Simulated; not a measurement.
InTe:

```xyz
2
Lattice="0.0000 3.0800 3.0800 3.0800 0.0000 3.0800 3.0800 3.0800 0.0000" Properties=species:S:1:pos:R:3 pbc="T T T"
Te    3.0800    3.0800    3.0800
In    0.0000    0.0000    0.0000
```

Base run:

- Program: an electronic-structure code
- Functional: LDA
- Potentials or basis: built-in PAW
- Cutoff: 420 eV (not typed: the program's choice for these potentials)
- k mesh: 8 × 8 × 8
- Occupations: gaussian, width 0.1 eV
- Spin: no spin polarisation

Its results: band gap on the k mesh none (metal or under the smearing width); pressure -1.3 GPa.

Problem. The run is repeated on the same cell with these changes: functional from LDA to RPBE. What comes out?

Solution. Band gap on the k mesh none (metal or under the smearing width); pressure 4.7 GPa.

RPBE binds less tightly than LDA, so the same cell stands under more pressure.

Caveats: the PAW data sets come from PBE, with cores solved anew for the run's functional, which leaves a small shift of forces and pressure.

Wall-clock times with 2 atoms in the input: LDA single point, 0.81 s; RPBE single point, 0.86 s. They ran on 2 threads of Intel Xeon Platinum 8488C (Sapphire Rapids). The times give a sense of scale, and aren't a controlled comparison. The hosts were shared with other jobs. The program was a development build.
